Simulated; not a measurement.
Crystal: LaSb.

```xyz
2
Lattice="0.0000 3.2450 3.2450 3.2450 0.0000 3.2450 3.2450 3.2450 0.0000" Properties=species:S:1:pos:R:3 pbc="T T T"
La    0.0000    0.0000    0.0000
Sb    3.2450    3.2450    3.2450
```

| Quantity | Value |
| --- | --- |
| Program | unnamed code |
| Task | relaxation of cell and atoms |
| Functional | HSE03 |
| Potentials or basis | built-in PAW |
| Cutoff | 420 eV (not typed: the program's choice for these potentials) |
| k mesh | 4 × 4 × 4 |
| Occupations | fermi-dirac, width 0.05 eV |
| Spin | no spin polarisation |

At the start: volume 34.17 Å³/atom.

Problem. How do energy, volume and symmetry change on relaxing?

Solution. It ends after 4 steps and the volume is 34.93 Å³/atom (+2.2 %); space group Fm-3m (No. 225, to 0.05 Å).

The path:
```
step  energy change (eV)  largest force (eV/Å)  volume (Å³)
   1              0.0000                0.0000        68.34
   2             -0.0022                0.0000        70.96
   3             -0.0055                0.0000        69.85
   4             -0.0057                0.0000        69.85
```

Final structure:
```yaml
crystal:
  lattice:
    - [0.00000, 3.26875, 3.26875]
    - [3.26875, 0.00000, 3.26875]
    - [3.26875, 3.26875, 0.00000]
  atoms:
    - { symbol: La, position: [0.00000, 0.00000, 0.00000] }
    - { symbol: Sb, position: [0.50000, 0.50000, 0.50000] }
```

Caveat: the k mesh is coarse (spacing up to 0.42 Å⁻¹), so the values aren't converged, least of all with exact exchange; the magnetic or orbital state may not be the lowest; the plane-wave basis is chosen anew once the cell has moved, so the energies of steps on either side of that aren't comparable; the PAW data sets come from PBE, with cores solved anew for the run's functional, which leaves a small shift of forces and pressure.

The HSE03 cell relaxation behind this (2 atoms in its input) took 48 s of wall time on 2 threads of Intel Xeon Platinum 8488C (Sapphire Rapids), with a peak memory of 1 GiB. Command: `dft run input.yaml --threads 2 --pin off --max-ram 5632MiB --backend cpu --events-out ev --progress --plain --runs-dir out`. The host was shared, and the program was a development build.
